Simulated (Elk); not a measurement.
## BeSe under changes of volume

One of the cells (16.290 Å³/atom); the others are scaled copies at fixed shape and fractional positions:

```
CELL_PARAMETERS angstrom
0.00000 2.53500 2.53500
2.53500 0.00000 2.53500
2.53500 2.53500 0.00000
ATOMIC_POSITIONS crystal
Se 0.75000 0.75000 0.75000
Be 0.00000 0.00000 0.00000
```

```yaml
Program: Elk 11.2.3 (patched build)
Functional: LDA
Potentials_or_basis: APW+lo converged
rgkmax: 10
k_mesh: 9 × 9 × 9
Occupations: fermi-dirac, width 0.05 eV
Spin: no spin polarisation
```

```tsv
volume (Å³/atom)	energy over the lowest point (meV/atom)	gap on the mesh (eV)
15.313	21.23	2.33
15.639	10.01	2.38
15.965	3.07	2.43
16.290	0.00	2.47
16.616	0.44	2.51
16.942	4.08	2.55
17.268	?	?
```

Task: What does the run at 17.268 Å³/atom give?

Result: Energy over the lowest point 10.60 meV/atom; gap on the mesh 2.59 eV.

Worked out: A Birch-Murnaghan fit of order 3 (a polynomial in V^(-2/3)) to the other rows has its minimum at 16.41 Å³/atom with B0 = V·E''(V) = 84 GPa and B' = 3.8. It gives 10.63 meV/atom at 17.268 Å³/atom, against the run's 10.60. A straight line through the other rows of the gap, of slope 2.16 eV per unit of ln V, extrapolates to 2.59 eV, against the run's 2.59.

Energies are extrapolated to zero smearing.

Caveats: an odd mesh through Γ misses points on the zone boundary, where band edges often lie; some core charge leaks from the spheres. Spin-orbit coupling on Se is left out.

Timing: 7 timed runs behind this (LDA equation of state; inputs of 2 atoms) took 2.5 to 2.8 min of wall time each (median 2.7 min), on 2 threads of Intel Xeon Platinum 8259CL (Skylake/Cascade Lake). Launch command: `OMP_NUM_THREADS=2 elk`. The hosts were shared with other jobs, which can slow a run.
